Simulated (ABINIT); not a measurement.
Te3As2 (Kalgoorlieite):

```
CELL_PARAMETERS angstrom
7.17865 -2.00995 0.00000
7.17865 2.00995 0.00000
-0.88117 0.00000 9.85970
ATOMIC_POSITIONS crystal
Te 0.62560 0.62560 0.96450
Te 0.37440 0.37440 0.03550
Te 0.22230 0.22230 0.66100
Te 0.77770 0.77770 0.33900
Te 0.97110 0.97110 0.71320
Te 0.02890 0.02890 0.28680
As 0.38670 0.38670 0.55940
As 0.61330 0.61330 0.44060
As 0.79740 0.79740 0.85920
As 0.20260 0.20260 0.14080
```

Base run:

```yaml
Program: ABINIT 10.8.3 (patched build)
Functional: PBEsol
Potentials_or_basis: JTH PAW PBE v2.0
Cutoff: 408 eV
k_mesh: 5 × 5 × 2
Occupations: fermi-dirac, width 0.05 eV
Spin: no spin polarisation
```

Its results: band gap on the k mesh 0.43 eV, indirect (least direct gap 0.50 eV); pressure -0.6 GPa; largest force 0.241 eV/Å.

The run is repeated on the same cell with these changes: functional from PBEsol to LDA; potentials or basis from JTH PAW PBE v2.0 to JTH PAW LDA v2.0. What comes out?

Band gap on the k mesh 0.43 eV, indirect (least direct gap 0.49 eV); pressure -1.8 GPa; largest force 0.157 eV/Å.

Caveats: spin-orbit coupling is left out, which moves the levels of the heavy elements; the PAW data sets were made with another functional, which shifts forces and pressure a little (some runs).

Wall times with 10 atoms in the input: LDA band structure, 11 min on one thread of Intel Xeon 6975P-C (Granite Rapids); PBEsol band structure, 23 min on one thread of Arm Neoverse N1. Launch command: `abinit run.abi > log 2>&1`. The times give a sense of scale, and aren't a controlled comparison. The hosts were shared with other jobs, which can slow a run.
